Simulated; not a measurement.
## EuN (Fm-3m): majority and minority states

```yaml
crystal:
  lattice:
    - [0.00000, 2.50700, 2.50700]
    - [2.50700, 0.00000, 2.50700]
    - [2.50700, 2.50700, 0.00000]
  atoms:
    - { symbol: Eu, position: [0.00000, 0.00000, 0.00000] }
    - { symbol: N, position: [0.50000, 0.50000, 0.50000] }
```

The source of the geometry is a structure as deposited in COD; atoms and cell stay fixed.

Functional, mesh and filling: PBE, 11×11×11 k mesh, Fermi–Dirac smearing of 0.05 eV. LAPW is all-electron LAPW. Site moments are integrated in spheres about the atoms. Start moments (μB): Eu1 6.1, N2 -0.4.

Density of states, smoothed by a Gaussian of 0.15 eV:

```csv
E − E_F (eV),majority (states/eV/cell),minority (states/eV/cell)
-7.00,0.00,0.00
-6.60,0.00,0.00
-6.20,0.00,0.00
-5.80,0.00,0.00
-5.40,0.00,0.00
-5.00,0.00,0.00
-4.60,0.00,0.00
-4.20,0.00,0.00
-3.80,0.00,0.00
-3.40,0.13,0.09
-3.00,0.44,0.39
-2.60,0.74,0.74
-2.20,0.70,0.88
-1.80,1.56,1.40
-1.40,2.71,1.44
-1.00,1.17,1.97
-0.60,5.95,0.58
-0.20,8.62,0.01
0.20,1.70,0.00
0.60,0.68,0.00
1.00,0.21,0.01
1.40,0.10,0.08
1.80,0.13,0.15
2.20,0.18,0.22
2.60,0.23,0.34
3.00,0.29,0.67
3.40,0.38,0.90
3.80,0.44,3.35
4.20,0.45,9.87
```

Task: What spin moment does the cell carry?

Result: 6.00 μB. Site moments (μB): Eu1 6.30, N2 -0.38.

Task: How large is the spin polarisation of the states at the Fermi level?

Result: (N↑ − N↓)/(N↑ + N↓) = +100 %, from 3.03 and 0.00 states/eV; these are averaged over the run's smearing, not the smoothing of the table, and they move with the mesh.

Löwdin populations of d and f shells (filled inner shells left out):

```
 shell    up  down
Eu1 5d  1.02  0.86
Eu1 4f  6.35  0.08
```

Further occupied bands lie below the window, the nearest with its top at -10.6 eV.

Without U a semilocal functional puts the f levels too near the Fermi level, which can change moments and the order of magnetic states; site and cell moments are spin moments. Spin–orbit coupling is left out although heavy atoms are present. With open f shells a run can end in a state that isn't the lowest. These are results for the start and cell typed. The real compound can order otherwise, in a larger cell, or not at all, since semilocal functionals at zero temperature often overstate magnetism.

Run time: the run behind this (2 atoms in its input) needed 70 s of wall time on one thread of Intel Xeon Platinum 8259CL (Skylake/Cascade Lake), with a peak memory of 0.58 GiB. Command: `dft run input.yaml --threads 1 --pin off --max-ram 3072MiB --backend cpu --events-out ev --progress --plain --runs-dir out`. The host was shared, and the program was a development build.
